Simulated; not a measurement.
Input file:

```yaml
crystal:
  lattice:
    - [3.981955814, 0.0, 0.0]
    - [0.0, 2.8969792973, 2.9154262508]
    - [0.0, -2.8969792973, 2.9154262508]
  atoms:
    - { symbol: K, position: [0.5, 0.4904833146, 0.4904833146] }
    - { symbol: Nb, position: [0.0, 0.0062031301, 0.0062031301] }
    - { symbol: O, position: [0.5, 0.9634591, 0.9634591] }
    - { symbol: O, position: [0.0, 0.9719257196, 0.4599287357] }
    - { symbol: O, position: [0.0, 0.4599287357, 0.9719257196] }
basis:
  ecutwfc: 500
kpoints:
  mp_grid: { grid: [8, 8, 8] }
hamiltonian:
  xc: r2scan
scf:
  occupations: { method: gaussian, width: 0.02 }
output:
  forces: false
  stress: false
  eigenvalues: true
  eigenstates:
    kpoints:
      - [0.5, 0.5, 0.5]
      - [0.512674959, 0.5, 0.5]
      - [0.487325041, 0.5, 0.5]
      - [0.5, 0.509221372, 0.490778628]
      - [0.5, 0.490778628, 0.509221372]
      - [0.5, 0.50928009, 0.50928009]
      - [0.5, 0.49071991, 0.49071991]
      - [0.508962549, 0.506520494, 0.493479506]
      - [0.491037451, 0.493479506, 0.506520494]
      - [0.508962549, 0.506562015, 0.506562015]
      - [0.491037451, 0.493437985, 0.493437985]
      - [0.5, 0.513082509, 0.50004152]
      - [0.5, 0.486917491, 0.49995848]
      - [0.507317891, 0.510681824, 0.500033901]
      - [0.492682109, 0.489318176, 0.499966099]
      - [0.0, 0.0, 0.0]
      - [0.012674959, 0.0, 0.0]
      - [-0.012674959, 0.0, 0.0]
      - [0.0, 0.009221372, -0.009221372]
      - [0.0, -0.009221372, 0.009221372]
      - [0.0, 0.00928009, 0.00928009]
      - [0.0, -0.00928009, -0.00928009]
      - [0.008962549, 0.006520494, -0.006520494]
      - [-0.008962549, -0.006520494, 0.006520494]
      - [0.008962549, 0.006562015, 0.006562015]
      - [-0.008962549, -0.006562015, -0.006562015]
      - [0.0, 0.013082509, 4.152e-05]
      - [0.0, -0.013082509, -4.152e-05]
      - [0.007317891, 0.010681824, 3.3901e-05]
      - [-0.007317891, -0.010681824, -3.3901e-05]
    e_range: [-4.112238, 4.112238]
checkpoint:
  read: start.run
  write: ck
  compress: false
  write_wavefunctions: false
  write_every: 100000
```

It can be run as
```bash
dft run input.yaml --threads 1 --pin off --backend cpu --events-out ev --progress --plain --runs-dir out  # memory cap (--max-ram) not shown
```

All numbers below come from an electronic-structure code, DFT r2SCAN, scalar-relativistic, plane waves, PAW.

Part of what the program printed, abridged (final results; tables in files aren't shown):

```
SCF 1 converged in 2 iterations: F = -7817.919123 eV  dr2 = 3.67e-9
SCF converged after 2 iterations
Free energy (F): -7817.919123 eV
Harris-Foulkes:  -7817.919123 eV  (|F-HF|=9.50e-10)
Internal energy: -7817.919123 eV  (E = F + TS)
E sigma→0 (E₀):  -7817.919123 eV
Fermi energy:    8.658020 eV
--- Per-component energies (eV) ---
  E_band       = -281.003420
  E_kinetic    = 1174.514425
  E_local      = -2463.242719  (includes V_loc(G=0)·N_el)
  E_nonlocal   = 268.142272
  E_hartree    = 837.763567
  E_xc         = -525.038005
  E_vxc        = -741.396675  (∫ρ·V_xc dr)
  E_paw        = -4355.580927  (= ΣΔE_a)
  E_vpaw       = -240.843165  (= ΣTr[D̂ρ^β])
  E_aug_tail   = 0.003041  (compensation charges beyond the density's cutoff)
  E_vtau       = 46.291489  (kinetic-family band-sum trace: ∫τ·v_τ [+ j·A + Jᵃ·Aᵃ] dr)
  E_ewald      = -2753.996339
  E_core_change = -0.484439  (= ΣΔE_core)
  E_smearing   =  0.000000  (= −TS)
--- Band table (eV; the first three rows and the last of 105) ---
  k-point 0: bands = ["-49.1254", "-24.5623", "-24.5151", "-24.4143", "-21.0840", "-10.6077", "-10.1864", "-10.1356", "-3.8570", "-3.8562", "-3.8371", "5.1235", "5.1388", "5.1941", "5.6394", "5.9188", "6.0123", "6.1022", "6.2722", "6.4498", "9.9641", "10.4694", "10.4767", "13.3831", "13.4432"]
  k-point 1: bands = ["-49.1252", "-24.5716", "-24.5215", "-24.4138", "-21.0811", "-10.5824", "-10.1733", "-10.0715", "-3.8535", "-3.8401", "-3.8330", "4.6851", "5.0651", "5.1247", "5.5212", "5.8041", "6.0282", "6.0691", "6.2228", "6.4063", "10.0899", "10.6239", "10.6307", "13.4271", "13.9400"]
  k-point 2: bands = ["-49.1246", "-24.6020", "-24.5283", "-24.4126", "-21.0742", "-10.5603", "-10.1649", "-9.8423", "-3.8449", "-3.8231", "-3.8006", "3.7117", "4.8650", "4.9386", "5.4016", "5.6343", "5.8618", "6.0251", "6.0366", "6.4008", "10.2142", "11.1471", "11.1748", "13.4307", "14.7990"]
  k-point 104: bands = ["-49.1198", "-24.6586", "-24.6110", "-24.5604", "-21.0428", "-9.4375", "-9.4102", "-9.3085", "-4.0711", "-4.0367", "-4.0247", "2.2753", "2.4293", "3.0536", "3.5316", "3.6862", "3.7168", "7.1476", "7.3150", "7.3519", "12.7872", "12.8952", "13.1579", "16.5179", "16.7565"]
```

Self-consistency was reached.

The run starts from the saved density of an earlier one, so iterations and time are fewer than from atoms.

Time and hardware: the run behind this (5 atoms in its input, 2 SCF iterations) took 36 s of wall time on one thread (processor not recorded). The program was a development build.
